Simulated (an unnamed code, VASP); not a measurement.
CuO2: VASP beside the unnamed code

INCAR

```
  ALGO = Normal
  EDIFF = 1E-7
  ENCUT = 520
  GGA = PS
  ISIF = 2
  ISMEAR = -1
  KPAR = 2
  LASPH = True
  LCHARG = False
  LREAL = False
  LWAVE = False
  NBANDS = 32
  NELM = 100
  PREC = Accurate
  SIGMA = 0.05
```

The input KPOINTS:

```
k-points
0
Gamma
  10 10 6
```

Contents of POSCAR:

```
CuO2
1.0
    1.4126150000     -5.2107470000      0.0000000000
    1.4126150000      5.2107470000      0.0000000000
    0.0000000000      0.0000000000      4.3434240000
Cu O
2 4
Direct
    0.1672530000      0.8327470000      0.7500000000
    0.8327470000      0.1672530000      0.2500000000
    0.7889700000      0.2110300000      0.7500000000
    0.2110300000      0.7889700000      0.2500000000
    0.5514860000      0.4485140000      0.7500000000
    0.4485140000      0.5514860000      0.2500000000
```

Contents of input.yaml:

```yaml
crystal:
  lattice:
    - [1.412615, -5.210747, 0.0]
    - [1.412615, 5.210747, 0.0]
    - [0.0, 0.0, 4.343424]
  atoms:
    - { symbol: Cu, position: [0.167253, 0.832747, 0.75] }
    - { symbol: Cu, position: [0.832747, 0.167253, 0.25] }
    - { symbol: O, position: [0.78897, 0.21103, 0.75] }
    - { symbol: O, position: [0.21103, 0.78897, 0.25] }
    - { symbol: O, position: [0.551486, 0.448514, 0.75] }
    - { symbol: O, position: [0.448514, 0.551486, 0.25] }
hamiltonian:
  xc: pbesol
  pseudopotentials: { kind: paw }
kpoints:
  mp_grid: { grid: [10, 10, 6] }
scf:
  occupations: { method: fermi_dirac, width: 0.05 }
output:
  forces: true
  stress: true
  eigenvalues: true
  write_density: true
  write_potential: true
  elf: true
  volumetric_format: npy
```

The cell comes from a database or a generator and needn't be the stable form of this composition.

Alike in both runs: task single point; functional PBEsol; k mesh 10 × 10 × 6; occupations fermi-dirac, width 0.05 eV; no spin polarisation.

|  | VASP | unnamed code |
| --- | --- | --- |
| version | VASP 6.6.1 | unnamed code |
| potentials or method | VASP PAW PBE potentials, release 64 (Cu, O) | unnamed-code PAW |
| plane-wave cutoff (eV) | 520 | 420 |
| valence electrons in the cell | 46 | 62 |

```tsv
	VASP	unnamed code	unnamed code less VASP
gap on the k mesh at the Fermi level (eV)	none	none	-
pressure (GPa)	-7.9	-8.7	-0.84
largest component of the traceless stress (GPa)	1.10	2.22	+1.124
rms of the force components (eV/Å)	0.161	0.214	+0.0523
```

Atom by atom the forces differ by 0.061 eV/Å (rms over components). A gap of «none» marks a metal or a gap that the smearing closes. The two sets of potentials don't hold the same shells in valence.

Caveats: the run has no spin polarisation; semilocal functionals often make such compounds metallic where correlation or magnetic order opens a gap, which also shifts bond lengths; the PAW data sets were made with another functional, which shifts forces and pressure a little (VASP); the pressure holds a Pulay correction of +0.9 GPa for the finite cutoff (unnamed code); the PAW data sets come from PBE, with cores solved anew for the run's functional, which leaves a small shift of forces and pressure (unnamed code). With open d or f shells a metallic result of PBEsol can be an artefact of self-interaction; +U or a hybrid may open a gap.

How long it took:

- unnamed code: 20 s of wall time on 1 thread of an Intel Xeon at 2.3 GHz, started by `dft run input.yaml --threads 1 --pin off --max-ram 3584MiB --backend cpu --events-out ev --progress --plain --runs-dir out`.

Each run was timed once on a shared host, so it is rough. A run may also have computed things that aren't shown. The unnamed code was a development build. These times show the scale of the cost.
